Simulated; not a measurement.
HfS2:

```
Hf S
1.0
     3.63966    0.00000    0.00000
    -1.81983    3.15204    0.00000
     0.00000    0.00000    6.05556
Hf S
1 2
Cartesian
  0.0000 0.0000 0.0000
  0.0000 2.1014 1.4294
  1.8198 1.0507 4.6262
```

The cell is a database's computed one.

| Item | Value |
| --- | --- |
| Program | unnamed code |
| Task | relaxation of cell and atoms |
| Functional | revPBE |
| Dispersion | D3(BJ) |
| Potentials or basis | built-in PAW |
| Cutoff | 420 eV (not typed: the program's choice for these potentials) |
| k mesh | 8 × 8 × 5 |
| Occupations | fermi-dirac, width 0.05 eV |
| Spin | no spin polarisation |

At the start: volume 23.16 Å³/atom.

Q: How do energy, volume and symmetry change on relaxing?

A: It ends after 7 steps and the volume is 20.92 Å³/atom (-9.7 %); space group P-3m1 (No. 164, to 0.05 Å).

Step by step:
```
step  energy change (eV)  largest force (eV/Å)  volume (Å³)
   1              0.0000                0.3135        69.47
   2             -0.0277                0.5834        62.08
   3             -0.0736                0.1196        63.61
   4             -0.0771                0.0235        62.54
   5             -0.0772                0.0093        62.78
   6             -0.0772                0.0004        62.76
   7             -0.0763                0.0001        62.76
```

Final structure:
```
Hf S
1.0
     3.58820    0.00000    0.00000
    -1.79410    3.10747    0.00000
     0.00000    0.00000    5.62881
Hf S
1 2
Direct
  0.00000 0.00000 0.00000
  0.33333 0.66667 0.25985
  0.66667 0.33333 0.74015
```

Caveat: the plane-wave basis is chosen anew once the cell has moved, so the energies of steps on either side of that aren't comparable; the PAW data sets come from PBE, with cores solved anew for the run's functional, which leaves a small shift of forces and pressure.

The revPBE+D3(BJ) cell relaxation behind this (3 atoms in its input) needed 11 s of wall time on 2 threads of Arm Neoverse V2, with a peak memory of 0.37 GiB. The command was `dft run input.yaml --threads 2 --pin off --max-ram 5632MiB --backend cpu --events-out ev --progress --plain --runs-dir out`. The host was shared, and the program was a development build.
